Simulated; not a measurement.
# Cu2Te (P6/mmm): reference runs

Reference runs on Cu2Te: the cell as given and a disturbed copy.

All numbers are computed with an electronic-structure code; they aren't measurements. Logs are shortened: lines on timing, memory, paths and dates and some standing lists are left out, and cuts for length are marked.

### 1 The structure

The structure is hexagonal, space group P6/mmm (No. 191). Conventional cell: a = 4.304 Å, b = 4.304 Å, c = 8.523 Å, α = 90.00°, β = 90.00°, γ = 120.00°. Te (site symmetry 6mm) has 6 Cu at 2.67 Å as nearest neighbours. Around Cu (site symmetry 3m) lie 4 Cu at 2.48 to 2.59 Å and 3 Te at 2.67 Å.

The cell is a database's computed one.

### 2 Single point, PBE

Contents of input.yaml:

```yaml
crystal:
  lattice:
    - [4.3040142329, 0.0, 0.0]
    - [-2.1520071164, 3.7273856639, 0.0]
    - [0.0, 0.0, 8.523477]
  atoms:
    - { symbol: Te, position: [0.0, 0.0, 0.733812] }
    - { symbol: Te, position: [0.0, 0.0, 0.266188] }
    - { symbol: Cu, position: [0.6666666667, 0.3333333333, 0.848046] }
    - { symbol: Cu, position: [0.3333333333, 0.6666666667, 0.848046] }
    - { symbol: Cu, position: [0.3333333333, 0.6666666667, 0.151954] }
    - { symbol: Cu, position: [0.6666666667, 0.3333333333, 0.151954] }
hamiltonian:
  xc: pbe
  pseudopotentials: { kind: paw }
kpoints:
  mp_grid: { grid: [7, 7, 3] }
scf:
  occupations: { method: fermi_dirac, width: 0.05 }
output:
  forces: true
  stress: true
  eigenvalues: true
```

Potentials or basis: built-in PAW.

Started as:

```bash
$ dft run input.yaml --threads 2 --pin off --max-ram 5120MiB --backend cpu --events-out ev --progress --plain --runs-dir out
```

Standard output:

```text
Warning: RAYON_NUM_THREADS=2 ignored (pool sized by the plan → 2); use --threads N
Engine: dft, aarch64-unknown-linux-gnu
Pseudopotentials: kind: paw
Pseudopotential: Te, paw, valence charge 16, recommended cutoff 420 eV (normal), Te.paw
Pseudopotential: Cu, paw, valence charge 19, recommended cutoff 420 eV (normal), Cu.paw
Functional definition: PBE
  parameter kappa = 0.804
  parameter beta = 0.06672455060314922
  exchange = pbe_x(kappa = kappa, mu = beta*pi^2/3)
  correlation = pbe_c(beta = beta)
Crystal: 6 atoms, lattice volume = 136.740 Å³
Basis set: ecut = 420 eV, 2651 PW (Γ), exchange–correlation on 60×60×120 points (8 copies of the dense FFT grid, shifted against one another)
Bands: 65, of which v1, the nominal top of the filled ones, is band 54 counted from 1 (53 counted from 0)
Symmetry: 24 space group operations
Space group: P6/mmm (ITA 191), of the structure as read, at distance tolerance 5.2e-5 Å
k-points: 16 of 147
Non-local potential: Te, projectors of the file, l = 0: 2, l = 1: 2, l = 2: 2, l = 3: 2
Non-local potential: Cu, projectors of the file, l = 0: 3, l = 1: 2, l = 2: 3, l = 3: 1
PAW form: soft (Blöchl's): semilocal exchange-correlation on the pseudo side does not see the compensation charge
PAW one-centre angular grid: Te, 590 points (default); XC on 64 Gauss nodes
PAW one-centre angular grid: Cu, 590 points (default); XC on 64 Gauss nodes
Initial density: superposition of atomic densities (neutral atoms: chi_scale 0, normalization atom), corrected by the library's trained network
Initial wavefunctions: pseudopotential atomic-orbital guess
Functional: x = pbe(κ = 0.804, μ = 0.2195149727645171), c = pbe(β = 0.06672455060314922)
SCF iter   1: F=—  HF=-40460.044419 eV  |F-HF|=—  |Δ(HF+E_count)|=         —  Δρ=6.45e-3  dr2=3.98e-2  ethr=1.77e-3  ⟨swp⟩=6.1  Hψ=3987  notcnv=0  defer=11
preconditioner: auto → LDOS  [metal: Δε(μ)=0.046 eV  Ē_g=8.369 eV  σ=0.050 eV  W_gap=0.22  n_scr=36 (ndim 8)  ℏωp=23.8 eV  f_vac=0.199  D(μ)=2.59/eV (n_scr^D=22)  β→1.0]
SCF iter   2: F=—  HF=-40460.057534 eV  |F-HF|=—  |Δ(HF+E_count)|=   1.31e-2  Δρ=1.07e-2  dr2=8.87e-2  ethr=3.69e-5  ⟨swp⟩=2.0  Hψ=2118  notcnv=0  defer=61
SCF iter   3: F=—  HF=-40460.041858 eV  |F-HF|=—  |Δ(HF+E_count)|=   1.57e-2  Δρ=4.12e-3  dr2=1.37e-2  ethr=3.69e-5  ⟨swp⟩=2.0  Hψ=1957  notcnv=0  defer=61
SCF iter   4: F=—  HF=-40460.038640 eV  |F-HF|=—  |Δ(HF+E_count)|=   3.22e-3  Δρ=9.10e-4  dr2=7.17e-4  ethr=1.27e-5  ⟨swp⟩=2.0  Hψ=1393  notcnv=0  defer=59
SCF iter   5: F=—  HF=-40460.038492 eV  |F-HF|=—  |Δ(HF+E_count)|=   1.48e-4  Δρ=1.04e-4  dr2=1.02e-5  ethr=6.64e-7  ⟨swp⟩=2.0  Hψ=1413  notcnv=0  defer=59
SCF iter   6: F=—  HF=-40460.038475 eV  |F-HF|=—  |Δ(HF+E_count)|=   1.70e-5  Δρ=1.73e-5  dr2=5.00e-7  ethr=9.46e-9  ⟨swp⟩=2.0  Hψ=1524  notcnv=0  defer=59
SCF iter   7: F=-40460.038475 eV  HF=-40460.038475 eV  |F-HF|=1.55e-8  |Δ(HF+E_count)|=   1.90e-7  Δρ=5.44e-6  dr2=4.42e-8  ethr=9.26e-11  ⟨swp⟩=10.8  Hψ=5053  notcnv=0
SCF 1 converged in 7 iterations: F = -40460.038475 eV  dr2 = 4.42e-8
SCF converged after 7 iterations
Free energy (F): -40460.038475 eV
Harris-Foulkes:  -40460.038475 eV  (|F-HF|=1.55e-8)
Internal energy: -40460.017300 eV  (E = F + TS)
E sigma→0 (E₀):  -40460.027888 eV
Entropy (-TS):   -0.021175 eV (-3.529 meV/atom)
Fermi energy:    9.617489 eV
--- Per-component energies (eV) ---
  E_band       = -2494.210646
  E_kinetic    = 1561.264438
  E_local      = -30167.609921  (includes V_loc(G=0)·N_el)
  E_nonlocal   = 959.252898
  E_hartree    = 14209.972708
  E_xc         = -602.778289
  E_vxc        = -665.150560  (∫ρ·V_xc dr)
  E_paw        = -15995.106834  (= ΣΔE_a)
  E_vpaw       = -2601.935290  (= ΣTr[D̂ρ^β])
  E_aug_tail   = 0.000841  (compensation charges beyond the density's cutoff)
  E_ewald      = -10425.013141
  E_smearing   = -0.021175  (= −TS)
  E_closure    = 0.000000  (closes the sum)
  Σ components = -40460.038475   (vs F -40460.038475, Δ=0.00e0)
--- Forces (eV/Å), atoms counted from 1 ---
  atom   1  Te     0.00000000    -0.00000000    -0.02290463
  atom   2  Te     0.00000000    -0.00000000     0.02290463
  atom   3  Cu     0.00000000     0.00000000     0.04004876
  atom   4  Cu    -0.00000000    -0.00000000     0.04004876
  atom   5  Cu    -0.00000000    -0.00000000    -0.04004876
  atom   6  Cu     0.00000000     0.00000000    -0.04004876
  max |Σ_I F_I| component: 3.61e-20 eV/Å
--- Stress (GPa, compression-positive) ---
        0.248307       0.000000       0.000000
       -0.000000       0.248307       0.000000
        0.000000       0.000000       0.923821
  P = ⅓ Tr σ = 0.4735 GPa (4.735 kbar)
--- Band table (eV; the first three rows and the last of 16) ---
  k-point 0: bands = ["-103.0261", "-103.0242", "-103.0157", "-103.0139", "-60.4642", "-60.4642", "-60.4620", "-60.4620", "-60.4104", "-60.4104", "-60.4085", "-60.4085", "-60.3658", "-60.3550", "-60.3418", "-60.3318", "-27.6125", "-27.6125", "-27.6125", "-27.6125", "-27.5720", "-27.5720", "-27.5716", "-27.5716", "-27.5621", "-27.5600", "-2.9322", "-2.6146", "4.0796", "5.1689", "5.1689", "5.3081", "5.3081", "5.6019", "5.9642", "6.1724", "6.1724", "6.4002", "6.4002", "6.4362", "6.4362", "6.6992", "6.7561", "6.7561", "6.9310", "6.9310", "7.3150", "7.3150", "7.6112", "8.7721", "9.4958", "9.8652", "9.8652", "10.0755", "10.0755", "11.0821", "11.5673", "12.3698", "12.3698", "13.8149", "13.8149", "14.7982", "15.4304", "16.1501", "17.0591"]
  k-point 1: bands = ["-103.0261", "-103.0242", "-103.0157", "-103.0139", "-60.4641", "-60.4641", "-60.4620", "-60.4620", "-60.4104", "-60.4104", "-60.4085", "-60.4085", "-60.3658", "-60.3550", "-60.3418", "-60.3318", "-27.6125", "-27.6125", "-27.6125", "-27.6125", "-27.5720", "-27.5720", "-27.5716", "-27.5716", "-27.5619", "-27.5602", "-2.8657", "-2.6926", "4.3893", "5.1832", "5.1832", "5.2541", "5.2927", "5.2927", "5.9829", "6.1732", "6.1732", "6.4009", "6.4009", "6.4351", "6.4351", "6.7006", "6.7553", "6.7553", "6.9327", "6.9327", "7.3135", "7.3135", "7.6094", "8.1729", "9.9118", "9.9118", "10.0236", "10.0236", "10.2314", "10.8398", "12.0253", "12.3956", "12.3956", "13.7576", "13.7576", "14.8302", "15.8030", "15.9730", "16.9441"]
  k-point 2: bands = ["-103.0257", "-103.0238", "-103.0162", "-103.0143", "-60.4649", "-60.4627", "-60.4621", "-60.4600", "-60.4124", "-60.4106", "-60.4097", "-60.4078", "-60.3653", "-60.3555", "-60.3414", "-60.3322", "-27.6126", "-27.6125", "-27.6122", "-27.6122", "-27.5721", "-27.5720", "-27.5717", "-27.5716", "-27.5619", "-27.5599", "-2.8009", "-2.4940", "4.0028", "4.8836", "5.0099", "5.1979", "5.3291", "5.8506", "6.0194", "6.1665", "6.1707", "6.3502", "6.3728", "6.3736", "6.3795", "6.6723", "6.8014", "6.8126", "6.9966", "7.0046", "7.3163", "7.3520", "7.5966", "8.4994", "8.7201", "9.2840", "9.3125", "9.6736", "9.8120", "11.4283", "11.9774", "12.9458", "13.0741", "13.5331", "14.5000", "14.6921", "16.0665", "16.3101", "16.7978"]
  k-point 15: bands = ["-103.0219", "-103.0200", "-103.0200", "-103.0181", "-60.4693", "-60.4671", "-60.4430", "-60.4410", "-60.4316", "-60.4297", "-60.4053", "-60.4035", "-60.3614", "-60.3594", "-60.3377", "-60.3359", "-27.6120", "-27.6120", "-27.6114", "-27.6114", "-27.5724", "-27.5722", "-27.5720", "-27.5719", "-27.5610", "-27.5593", "-1.9773", "-1.8613", "3.5052", "3.9570", "4.3767", "4.6492", "5.3869", "5.7723", "5.9201", "6.0626", "6.1810", "6.2064", "6.3091", "6.3217", "6.4661", "6.7100", "6.8859", "6.9300", "7.0767", "7.1951", "7.2043", "7.4342", "7.4788", "7.5517", "7.6003", "7.6328", "7.7193", "8.1959", "10.1677", "11.0908", "13.5846", "14.1292", "14.2160", "14.7369", "15.1302", "15.1739", "16.0955", "17.5111", "17.6857"]
```

Wall time 4.3 s (2 threads of Arm Neoverse V1, shared host); peak memory 0.47 GiB.

Results:

| Quantity | Value |
| --- | --- |
| Free energy | -40460.0385 eV |
| Pressure | 0.5 GPa |
| Largest force | 0.040 eV/Å |
| Band gap on the k mesh | none (metal or under the smearing width) |

Forces in eV/Å, atoms in the order of the input:
```
Te   0.000  0.000 -0.023
Te   0.000  0.000  0.023
Cu   0.000  0.000  0.040
Cu   0.000  0.000  0.040
Cu   0.000  0.000 -0.040
Cu   0.000  0.000 -0.040
```

Stress tensor (GPa, compression positive):
```
0.25 0.00 0.00
0.00 0.25 0.00
0.00 0.00 0.92
```

Caveat: this functional lacks dispersion, which binds the layers, so the pressure and a relaxed spacing across them are unreliable. Spin-orbit coupling is left out, which matters for the levels of Te.

### 3 Single point, PBE (atoms moved at random, drawn with an rms of 0.05 Å)

Contents of input.yaml:

```yaml
crystal:
  lattice:
    - [4.3040142329, 0.0, 0.0]
    - [-2.1520071164, 3.7273856639, 0.0]
    - [0.0, 0.0, 8.523477]
  atoms:
    - { symbol: Te, position: [-0.005254, -0.003851, 0.735426] }
    - { symbol: Te, position: [0.004711, -0.0072, 0.264904] }
    - { symbol: Cu, position: [0.665497, 0.333408, 0.845788] }
    - { symbol: Cu, position: [0.318408, 0.663342, 0.844824] }
    - { symbol: Cu, position: [0.321902, 0.666769, 0.149441] }
    - { symbol: Cu, position: [0.659305, 0.330316, 0.151532] }
hamiltonian:
  xc: pbe
  pseudopotentials: { kind: paw }
kpoints:
  mp_grid: { grid: [7, 7, 3] }
scf:
  occupations: { method: fermi_dirac, width: 0.05 }
output:
  forces: true
  stress: true
  eigenvalues: true
```

Potentials or basis: built-in PAW.

Started as:

```bash
$ dft run input.yaml --threads 2 --pin off --max-ram 5120MiB --backend cpu --events-out ev --progress --plain --runs-dir out
```

Standard output:

```text
Warning: RAYON_NUM_THREADS=2 ignored (pool sized by the plan → 2); use --threads N
[... 9 set-up lines as earlier in the session ...]
Crystal: 6 atoms, lattice volume = 136.740 Å³
Basis set: ecut = 420 eV, 2651 PW (Γ), exchange–correlation on 60×60×120 points (8 copies of the dense FFT grid, shifted against one another)
Bands: 65, of which v1, the nominal top of the filled ones, is band 54 counted from 1 (53 counted from 0)
Symmetry: 1 space group operations
Space group: P1 (ITA 1), of the structure as read, at distance tolerance 5.2e-5 Å
k-points: 74 of 147 (time reversal used)
[... 8 set-up lines as earlier in the session ...]
SCF iter   1: F=—  HF=-40460.017866 eV  |F-HF|=—  |Δ(HF+E_count)|=         —  Δρ=6.56e-3  dr2=4.05e-2  ethr=1.77e-3  ⟨swp⟩=6.1  Hψ=18469  notcnv=0  defer=66
preconditioner: auto → LDOS  [metal: Δε(μ)=0.018 eV  Ē_g=8.395 eV  σ=0.050 eV  W_gap=0.09  n_scr=36 (ndim 8)  ℏωp=23.8 eV  f_vac=0.200  D(μ)=2.40/eV (n_scr^D=10)  β→1.0]
SCF iter   2: F=—  HF=-40460.041877 eV  |F-HF|=—  |Δ(HF+E_count)|=   2.40e-2  Δρ=1.30e-2  dr2=1.36e-1  ethr=3.75e-5  ⟨swp⟩=2.0  Hψ=10099  notcnv=0  defer=262
SCF iter   3: F=—  HF=-40460.015165 eV  |F-HF|=—  |Δ(HF+E_count)|=   2.67e-2  Δρ=4.09e-3  dr2=1.36e-2  ethr=3.75e-5  ⟨swp⟩=2.0  Hψ=9096  notcnv=0  defer=262
SCF iter   4: F=—  HF=-40460.011934 eV  |F-HF|=—  |Δ(HF+E_count)|=   3.23e-3  Δρ=7.94e-4  dr2=5.74e-4  ethr=1.26e-5  ⟨swp⟩=2.0  Hψ=7114  notcnv=0  defer=257
SCF iter   5: F=—  HF=-40460.011824 eV  |F-HF|=—  |Δ(HF+E_count)|=   1.10e-4  Δρ=2.81e-4  dr2=6.65e-5  ethr=5.31e-7  ⟨swp⟩=2.0  Hψ=6335  notcnv=0  defer=257
SCF iter   6: F=—  HF=-40460.011808 eV  |F-HF|=—  |Δ(HF+E_count)|=   1.65e-5  Δρ=4.21e-5  dr2=1.51e-6  ethr=6.16e-8  ⟨swp⟩=2.0  Hψ=6297  notcnv=0  defer=257
SCF iter   7: F=—  HF=-40460.011809 eV  |F-HF|=—  |Δ(HF+E_count)|=   9.15e-7  Δρ=1.45e-5  dr2=2.69e-7  ethr=1.40e-9  ⟨swp⟩=2.0  Hψ=6739  notcnv=0  defer=257
SCF iter   8: F=-40460.011809 eV  HF=-40460.011809 eV  |F-HF|=1.32e-8  |Δ(HF+E_count)|=   9.80e-8  Δρ=5.44e-6  dr2=3.47e-8  ethr=9.26e-11  ⟨swp⟩=10.9  Hψ=20985  notcnv=0
SCF 1 converged in 8 iterations: F = -40460.011809 eV  dr2 = 3.47e-8
SCF converged after 8 iterations
Free energy (F): -40460.011809 eV
Harris-Foulkes:  -40460.011809 eV  (|F-HF|=1.32e-8)
Internal energy: -40459.991797 eV  (E = F + TS)
E sigma→0 (E₀):  -40460.001803 eV
Entropy (-TS):   -0.020012 eV (-3.335 meV/atom)
Fermi energy:    9.631450 eV
--- Per-component energies (eV) ---
  E_band       = -2495.145135
  E_kinetic    = 1561.675456
  E_local      = -30208.226072  (includes V_loc(G=0)·N_el)
  E_nonlocal   = 959.415389
  E_hartree    = 14229.737160
  E_xc         = -602.946820
  E_vxc        = -665.381451  (∫ρ·V_xc dr)
  E_paw        = -15995.222918  (= ΣΔE_a)
  E_vpaw       = -2602.120166  (= ΣTr[D̂ρ^β])
  E_aug_tail   = 0.000834  (compensation charges beyond the density's cutoff)
  E_ewald      = -10404.424826
  E_smearing   = -0.020012  (= −TS)
  E_closure    = -0.000000  (closes the sum)
  Σ components = -40460.011809   (vs F -40460.011809, Δ=0.00e0)
--- Forces (eV/Å), atoms counted from 1 ---
  atom   1  Te    -0.10277157     0.05439901    -0.16673967
  atom   2  Te    -0.33378902     0.10935744     0.05294689
  atom   3  Cu    -0.20297131    -0.09798058     0.11392642
  atom   4  Cu     0.29653961     0.04588910     0.10406079
  atom   5  Cu     0.28586641    -0.12966368    -0.05121338
  atom   6  Cu     0.05713108     0.01799757    -0.05297206
  max |Σ_I F_I| component: 8.98e-6 eV/Å
--- Stress (GPa, compression-positive) ---
        0.801835       0.067116      -0.266749
        0.067116       0.687546       0.064969
       -0.266749       0.064969       1.074050
  P = ⅓ Tr σ = 0.8545 GPa (8.545 kbar)
--- Band table (eV; the first three rows and the last of 74) ---
  k-point 0: bands = ["-103.0601", "-103.0441", "-103.0147", "-103.0001", "-60.5047", "-60.4911", "-60.4582", "-60.4483", "-60.4442", "-60.4400", "-60.3990", "-60.3927", "-60.3888", "-60.3733", "-60.3389", "-60.3256", "-27.6323", "-27.6316", "-27.5906", "-27.5898", "-27.5882", "-27.5859", "-27.5756", "-27.5488", "-27.5483", "-27.5376", "-2.9584", "-2.6342", "4.1050", "5.0848", "5.1432", "5.2655", "5.3068", "5.6001", "5.9621", "6.1357", "6.1969", "6.3588", "6.3889", "6.4237", "6.4461", "6.7001", "6.7205", "6.7593", "6.8901", "6.9606", "7.2798", "7.3258", "7.5959", "8.7779", "9.5180", "9.8678", "9.8904", "10.0695", "10.0884", "11.0716", "11.5942", "12.2997", "12.4235", "13.7427", "13.8424", "14.7823", "15.3926", "16.1380", "17.0385"]
  k-point 1: bands = ["-103.0601", "-103.0441", "-103.0147", "-103.0001", "-60.5047", "-60.4911", "-60.4581", "-60.4483", "-60.4442", "-60.4400", "-60.3990", "-60.3927", "-60.3888", "-60.3733", "-60.3389", "-60.3256", "-27.6323", "-27.6316", "-27.5906", "-27.5898", "-27.5882", "-27.5859", "-27.5756", "-27.5488", "-27.5483", "-27.5376", "-2.8974", "-2.7063", "4.4090", "5.0940", "5.1541", "5.2324", "5.2812", "5.2998", "5.9798", "6.1366", "6.1977", "6.3589", "6.3894", "6.4229", "6.4451", "6.7014", "6.7197", "6.7584", "6.8917", "6.9623", "7.2783", "7.3244", "7.5941", "8.1932", "9.8926", "9.9288", "10.0085", "10.0387", "10.2500", "10.8413", "12.0621", "12.3245", "12.4495", "13.6884", "13.7854", "14.8139", "15.7631", "15.9633", "16.9756"]
  k-point 2: bands = ["-103.0598", "-103.0444", "-103.0144", "-103.0004", "-60.5042", "-60.4902", "-60.4581", "-60.4468", "-60.4457", "-60.4399", "-60.4006", "-60.3927", "-60.3885", "-60.3736", "-60.3386", "-60.3260", "-27.6323", "-27.6315", "-27.5904", "-27.5898", "-27.5882", "-27.5859", "-27.5754", "-27.5489", "-27.5483", "-27.5374", "-2.8264", "-2.5131", "4.0109", "4.8327", "4.9984", "5.1571", "5.3049", "5.8436", "6.0150", "6.1311", "6.1905", "6.3229", "6.3464", "6.3630", "6.3928", "6.6739", "6.7695", "6.8099", "6.9618", "7.0284", "7.2935", "7.3503", "7.5814", "8.5114", "8.7158", "9.2730", "9.3092", "9.6661", "9.8714", "11.4246", "11.9695", "12.9420", "13.0890", "13.5296", "14.4915", "14.6734", "16.0693", "16.2967", "16.8120"]
  k-point 73: bands = ["-103.0585", "-103.0457", "-103.0131", "-103.0017", "-60.5006", "-60.4873", "-60.4583", "-60.4531", "-60.4395", "-60.4391", "-60.4095", "-60.3907", "-60.3873", "-60.3749", "-60.3374", "-60.3272", "-27.6318", "-27.6309", "-27.5903", "-27.5888", "-27.5883", "-27.5863", "-27.5748", "-27.5491", "-27.5485", "-27.5368", "-2.2036", "-2.0630", "3.3485", "3.8569", "5.0540", "5.1899", "5.3941", "5.8222", "5.8724", "6.0694", "6.1368", "6.1747", "6.2039", "6.4072", "6.4540", "6.6414", "6.7968", "7.0945", "7.1227", "7.1558", "7.2341", "7.4259", "7.4491", "7.5696", "7.6404", "7.7500", "8.1194", "8.3281", "10.1699", "11.5977", "12.6656", "13.1711", "13.6856", "14.7389", "15.0004", "15.7296", "16.0027", "17.1295", "18.0260"]
```

Wall time 34 s (2 threads of Arm Neoverse V1, shared host); peak memory 0.7 GiB.

What came out:

```yaml
Free_energy: -40460.0118 eV
Pressure: 0.9 GPa
Largest_force: 0.355 eV/Å
Band_gap_on_the_k_mesh: none (metal or under the smearing width)
```

Forces on the atoms (eV/Å):
```
Te  -0.103  0.054 -0.167
Te  -0.334  0.109  0.053
Cu  -0.203 -0.098  0.114
Cu   0.297  0.046  0.104
Cu   0.286 -0.130 -0.051
Cu   0.057  0.018 -0.053
```

Stress tensor (GPa, compression positive):
```
 0.80  0.07 -0.27
 0.07  0.69  0.06
-0.27  0.06  1.07
```
